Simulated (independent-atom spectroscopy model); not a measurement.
Line intensities are computed for a thin foil, without absorption or detector efficiency. Only a fixed set of main lines is modelled (Kα, Kβ; from Sc Lℓ, Lη, Lα, Lβ1-4,6,15, Lγ1-3; from Gd Mα and Mβ, which are rough), and Siegbahn partners within 80 eV are merged at their weighted mean. Lines under 0.5 % are left out. Conditions: 200 keV beam, spectrum up to 40 keV.

Question: Which composition gives this spectrum?

```
energy (keV)  relative intensity
       2.010               100.0
       2.136                 4.4
       2.253                 1.1
       2.558                30.1
       2.683                10.9
       2.755                 2.5
       2.836                 1.7
       2.965                0.61
      19.150                 4.1
      19.279                 7.7
      21.649                 2.0
```

In this model the signal per atom, relative to the largest, is 0.831 for the peak at 2.010, 1.00 for the peak at 2.558.

A. P₃Ru
B. PRu
C. P₄Ru
D. P₂Ru

Answer: C. Assignments: 2.010 P Kα1,2, 2.136 P Kβ1,3, 2.253 Ru Lℓ, 2.558 Ru Lα1,2, 2.683 Ru Lβ1, 2.755 Ru Lβ3,4, 2.836 Ru Lβ2,15, 2.965 Ru Lγ1, 19.150 Ru Kα2, 19.279 Ru Kα1, 21.649 Ru Kβ1,3. Intensity over signal per atom gives P 100.0/0.831 ≈ 120, Ru 30.1/1.00 ≈ 30, in the ratio 4 : 1.
